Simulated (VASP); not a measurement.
# SnS₂: Mössbauer parameters, by potentials

SnS₂, P-3m1 (no. 164), 3 atoms in the cell.

| Potentials | Quadrupole splitting of Sn (mm/s) | Time (s) |
|---|---|---|
| Sn_d, S | -0.089 | 12 |
| Sn, S | -0.111 | 7.7 |
| Sn_d_GW, S_GW | -0.084 | 14 |
| Sn_d, S_h | -0.090 | 11 |

## Input of the first row

INCAR:
```
ALGO     = Normal         # electronic algorithm
EDIFF    = 1E-7           # SCF threshold, eV
ENCUT    = 500            # plane-wave cutoff, eV
GGA      = PE             # functional
ISMEAR   = 0              # smearing method
KPAR     = 2            
LASPH    = True           # aspherical terms in the spheres
LCHARG   = False          # write CHGCAR
LEFG     = True         
LREAL    = False          # projectors in reciprocal space
LWAVE    = False          # write WAVECAR
NELM     = 120            # most SCF steps
PREC     = Accurate       # precision mode
QUAD_EFG = -132 -67.8   
SIGMA    = 0.02           # smearing width, eV
```

KPOINTS:
```
k-points
0
Gamma
  8 8 4
```

POSCAR:
```
SnS2
1.0
    3.6390000000      0.0000000000      0.0000000000
   -1.8195000000      3.1514664444      0.0000000000
    0.0000000000      0.0000000000      5.8680000000
Sn S
1 2
Direct
    0.0000000000      0.0000000000      0.0000000000
    0.6666666667      0.3333333333      0.7500000000
    0.3333333333      0.6666666667      0.2500000000
```

Commands:
```
cat potpaw_PBE.64/Sn_d/POTCAR potpaw_PBE.64/S/POTCAR > POTCAR
mpirun -np 2 vasp_std > vasp.out
```

Changes of the last row against the first:
```
- cat potpaw_PBE.64/Sn_d/POTCAR potpaw_PBE.64/S/POTCAR > POTCAR
+ cat potpaw_PBE.64/Sn_d/POTCAR potpaw_PBE.64/S_h/POTCAR > POTCAR
```

VASP 6.6.1 took 12 s on 2 cores (Intel Xeon 6975P-C (Granite Rapids)), a shared host.
